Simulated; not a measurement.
Structure: HfNBr (R-3m) from a database structure, at its r2SCAN+rVV10 minimum. The symmetry is R-3m (No. 166, trigonal); a = 3.603 Å, c = 29.343 Å in the conventional setting, 18.32 Å³ an atom. Hf has 4 N at 2.12–2.15 Å and 3 Br at 2.87 Å; Br has 3 Hf at 2.87 Å; N has 4 Hf at 2.12–2.15 Å.

```xyz
6
Lattice="1.8013 1.0400 9.7809 -1.8013 1.0400 9.7809 0.0000 -2.0800 9.7809" Properties=species:S:1:pos:R:3 pbc="T T T"
Hf    0.0000    0.0000    6.1814
Hf    0.0000    0.0000   23.1613
Br    0.0000    0.0000   11.4066
Br    0.0000    0.0000   17.9362
N     0.0000    0.0000    4.0300
N     0.0000    0.0000   25.3128
```

4 runs of a PAW code on this cell differ in the functional (and in the settings that go with it). Levels are in eV from each run's valence top; v1 is the last filled band, c1 the first empty one.

Run A, mean stress +1.8 GPa (compression positive):
```tsv
point	v5	v3	v1	c1	c2	c3
Γ	-0.85	-0.84	0.00	4.38	4.38	4.47
T	-0.93	-0.75	-0.50	4.38	4.38	4.50
H₂	-2.71	-1.81	-0.69	3.00	4.33	5.88
```

Run B, mean stress +1.2 GPa (compression positive):
```tsv
point	v5	v3	v1	c1	c2	c3
Γ	-0.84	-0.84	0.00	3.47	3.47	3.74
T	-0.93	-0.75	-0.45	3.46	3.46	3.77
H₂	-2.60	-1.72	-0.63	2.14	3.42	4.94
```

Run C, mean stress +1.1 GPa (compression positive):
```tsv
point	v5	v3	v1	c1	c2	c3
Γ	-0.86	-0.85	0.00	4.24	4.24	4.27
T	-0.95	-0.76	-0.50	4.23	4.23	4.31
H₂	-2.76	-1.84	-0.70	2.80	4.17	5.74
```

Run D, mean stress +1.2 GPa (compression positive):
```tsv
point	v5	v3	v1	c1	c2	c3
Γ	-0.87	-0.86	0.00	4.97	4.97	4.98
T	-0.96	-0.77	-0.51	4.96	4.96	5.01
H₂	-2.78	-1.87	-0.72	3.52	4.89	6.47
```

**Question.** Match the runs to r2SCAN, HSE06, DDH-PBE0, PBE0.

**Answer.** A is DDH-PBE0, B is r2SCAN, C is HSE06, D is PBE0. In order of the gap: r2SCAN 2.13, HSE06 2.79, DDH-PBE0 2.99, PBE0 3.51 eV.

Calculated for a static, non-magnetic cell.

Spin-orbit coupling is left out, which matters wherever the heavy atoms make up the band edges.

The program warns that its thresholds are loose for a hybrid's stress.

Cost: 8 timed runs behind this (inputs of 6 atoms) took 7.6 s to 6.7 min of wall time each (median 93 s), on 4 threads of Arm Neoverse V2. Of these: PBE band structure, 7.6 s; r2SCAN single point, 11 s; r2SCAN+rVV10 relaxation, 58 s; HSE06 single point, 5.4 min; PBE0 single point, 5.5 min. Launch command: `dft run input.yaml --threads 4 --pin off --max-ram 5529MiB --backend cpu --events-out ev --progress --plain --runs-dir out`. This isn't a like-for-like benchmark. The hosts were shared, and the program was a development build.
